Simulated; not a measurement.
**MnS: the effect of functional**

MnS:

```
CELL_PARAMETERS angstrom
0.00000 2.48984 2.48984
2.48984 0.00000 2.48984
2.48984 2.48984 0.00000
ATOMIC_POSITIONS crystal
Mn 0.00000 0.00000 0.00000
S 0.75000 0.75000 0.75000
```

The cell is a database's computed one.

The cell isn't the ideal one: volume scaled by 1.02.

Alike in all runs:

| Property | Result |
| --- | --- |
| Program | unnamed code |
| Task | single point |
| Potentials or basis | all-electron LAPW, scalar-relativistic |
| Cutoff | 338 eV (chosen from the basis error) |
| Basis error allowed | 0.001 eV/atom |
| k mesh | 9 × 9 × 9 |
| Occupations | fermi-dirac, width 0.05 eV |
| Spin | collinear spin, ferromagnetic start |
| Starting moments | [4.0, 0.0] μB |

Problem. One run gave: pressure -5.6 GPa; moment 0.26 μB. Which functional did it use?
A. r2SCAN
B. PBEsol
C. LDA

Solution. B.

| functional | pressure (GPa) | moment (μB) |
| --- | --- | --- |
| LDA | -9.4 | 0.19 |
| PBEsol | -5.6 | 0.26 |
| r2SCAN | 33.2 | 3.94 |

Caveats: the moment fell far below its start of 4 μB, so a state of higher moment may lie lower in energy (some runs); the starting moments weren't kept (some runs); a cell with one magnetic atom can't hold antiferromagnetic order, which such compounds often take (some runs).

Wall-clock times with 2 atoms in the input: PBEsol single point, 15 s; LDA single point, 16 s; r2SCAN single point, 26 s. They ran on 2 threads of AMD EPYC 7R43 (Zen 3). The times give a sense of scale, and aren't a controlled comparison. The hosts were shared, so the times are rough. The program was a development build.
